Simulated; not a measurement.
LuC2:

```
Lu C
1.0
    -1.78296    1.78296    3.02895
     1.78296   -1.78296    3.02895
     1.78296    1.78296   -3.02895
Lu C
1 2
Direct
  0.00000 0.00000 0.00000
  0.39206 0.39206 0.00000
  0.60794 0.60794 0.00000
```

The cell comes from a database or a generator and needn't be the stable form of this composition.

* Program: an electronic-structure code
* Task: single point
* Functional: PBEsol
* Potentials or basis: built-in PAW
* Cutoff: 420 eV (not typed: the program's choice for these potentials)
* k mesh: 10 × 10 × 10
* Occupations: fermi-dirac, width 0.05 eV
* Spin: no spin polarisation

On this cell: pressure -5.1 GPa; largest force 0.011 eV/Å; band gap on the k mesh none (metal or under the smearing width).

The same run follows on a disturbed copy (atoms moved at random, drawn with an rms of 0.05 Å):

```
CELL_PARAMETERS angstrom
-1.78296 1.78296 3.02895
1.78296 -1.78296 3.02895
1.78296 1.78296 -3.02895
ATOMIC_POSITIONS crystal
Lu 0.99358 0.98960 0.98541
C 0.38057 0.37623 0.98718
C 0.59701 0.61683 0.00392
```

Question: What changes?

Answer: The energy (extrapolated to zero smearing) moves by +14.3 meV/atom; pressure -7.1 GPa; largest force 1.617 eV/Å; band gap on the k mesh none (metal or under the smearing width).

Forces on the atoms (eV/Å):
```
Lu   0.278 -0.021 -0.273
C    0.287 -0.067  1.590
C   -0.565  0.088 -1.316
```

Stress tensor (GPa, compression positive):
```
 -4.74  -0.06   0.14
 -0.06  -4.58  -0.02
  0.14  -0.02 -11.87
```

Caveats: the PAW data sets come from PBE, with cores solved anew for the run's functional, which leaves a small shift of forces and pressure.

Timing: of two timed runs behind this (PBEsol single point; inputs of 3 atoms), the shorter needed 2.6 s of wall time and the longer 25 s, on 2 threads of AMD EPYC 7R43 (Zen 3). Launch command: `dft run input.yaml --threads 2 --pin off --max-ram 5632MiB --backend cpu --events-out ev --progress --plain --runs-dir out`. The hosts were shared, and the program was a development build.
